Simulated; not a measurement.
Input and command of a calculation (plane waves; scalar-relativistic PAW potentials unless the input names others):

```yaml
crystal:
  lattice:
    - [0.0, 4.5484769843, -4.5484769843]
    - [4.5484769843, 4.5484769843, 0.0]
    - [4.5484769843, 0.0, -4.5484769843]
  atoms:
    - { symbol: Ga, position: [0.0088534399, -0.0088534399, 0.5088534399] }
    - { symbol: Ga, position: [0.4911465601, -0.0088534399, 0.5088534399] }
    - { symbol: Ga, position: [0.4911465601, 0.5088534399, 0.5088534399] }
    - { symbol: Ga, position: [0.0088534399, -0.0088534399, 0.9911465601] }
    - { symbol: Ga, position: [0.0088534399, 0.5088534399, 0.9911465601] }
    - { symbol: Ga, position: [0.5, 0.0, 1.0] }
    - { symbol: Ga, position: [0.4911465601, 0.5088534399, 0.9911465601] }
    - { symbol: "N", position: [0.1242781167, 0.1252406278, 0.1252406278] }
    - { symbol: "N", position: [0.1268773335, 0.6268773335, 0.1193679995] }
    - { symbol: "N", position: [0.6252406278, 0.1252406278, 0.1252406278] }
    - { symbol: "N", position: [0.6252406278, 0.6242781167, 0.1252406278] }
    - { symbol: "N", position: [0.1268773335, 0.1193679995, 0.6268773335] }
    - { symbol: "N", position: [0.1268773335, 0.6268773335, 0.6268773335] }
    - { symbol: "N", position: [0.6252406278, 0.1252406278, 0.6242781167] }
    - { symbol: "N", position: [0.6193679995, 0.6268773335, 0.6268773335] }
total_charge: -3
basis:
  ecutwfc: 420
kpoints:
  mp_grid: { grid: [4, 4, 4], kspacing: 0.3 }
hamiltonian:
  xc: pbe
scf:
  occupations: { method: gaussian, width: 0.05 }
  max_iter: 60
output:
  forces: true
  eigenvalues: true
  stress: true
```

```bash
dft run input.yaml --threads 4 --pin off --max-ram 9216MiB --backend cpu --events-out ev --progress --plain --runs-dir out
```

What will the program do with this input?

The program refuses it, because of a mesh typed together with a spacing (kpoints.mp_grid.kspacing: not typed → 0.3). Without that key it is accepted.

Abridged log:
```
Error: invalid value for `kpoints.mp_grid.kspacing`: mutually exclusive with `grid` — set one or the other
```